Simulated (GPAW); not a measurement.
GaSb, 2 atoms in the cell. The typed cell holds 2 atoms: a = 4.326 Å, b = 4.326 Å, c = 4.326 Å, α = 60.00°, β = 60.00°, γ = 60.00°.  The cell isn't the ideal one: atoms moved at random, drawn with an rms of 0.02 Å.

| Item | Value |
| --- | --- |
| Program | GPAW 26.7.0 |
| Task | optical spectrum |
| Functional | LDA |
| Potentials or basis | the program's PAW data sets (release 1.2.1) made for this functional |
| Cutoff | 500 eV |
| Basis | pw |
| k mesh | 6 × 6 × 6 |
| Occupations | fermi-dirac, width 0.05 eV |
| Spin | no spin polarisation |
| Kernel | RPA |
| Eta | 0.15 eV |
| Response ecut | 60 eV |
| Scissors | 0 eV |
| Maxiter | 150 |
| Response k mesh | 9 × 9 × 9 |
| Domega0 | 0.05 eV |
| Omega2 | 10 eV |
| Response bands | 41 |
| Directions | ["x", "y", "z"] |
| Intraband | no |

Potentials or basis: the program's PAW data sets (release 1.2.1) made for this functional, pw.

Command:

```sh
$ OMP_NUM_THREADS=1 python run.py
```

Hardware: 1 thread of Arm Neoverse V1, on a shared host.

Problem. Estimate the wall time of this run.

Solution. Run time: 13 min on 1 thread of Arm Neoverse V1 (shared host), peak memory 0.95 GiB. Counts: scf iterations 25, plane waves 1464, bands 18, k points 112.
